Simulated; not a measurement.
The system is BaO.

```
CELL_PARAMETERS angstrom
0.00000 2.75000 2.75000
2.75000 0.00000 2.75000
2.75000 2.75000 0.00000
ATOMIC_POSITIONS crystal
Ba 0.00000 0.00000 0.00000
O 0.50000 0.50000 0.50000
```

Base run:

```yaml
Program: an electronic-structure code
Functional: PBEsol
Potentials_or_basis: all-electron PAW datasets made for the crystal
Cutoff: 320 eV (chosen from the basis error)
k_mesh: 6 × 6 × 6
Occupations: fermi-dirac, width 0.05 eV
Spin: no spin polarisation
```

Its results: band gap on the k mesh 1.86 eV, direct; pressure -0.4 GPa.

Problem. The run is repeated on the same cell with these changes: functional from PBEsol to PBE0; cutoff from 320 eV (chosen from the basis error) to 360 eV (chosen from the basis error). What comes out?

Solution. Band gap on the k mesh 3.97 eV, direct; pressure 1.3 GPa.

PBE0 gives the wider gap, since exact exchange removes part of the self-interaction.

Caveats: spin-orbit coupling is left out, which moves the levels of the heavy elements.

A k mesh can miss the band edges.

Wall-clock times with 2 atoms in the input: PBEsol single point, 1.9 s on 2 threads of Arm Neoverse V2; PBE0 single point, 2 min on one thread of AMD EPYC 7R43 (Zen 3). This isn't a like-for-like benchmark. The hosts were shared, and the program was a development build.
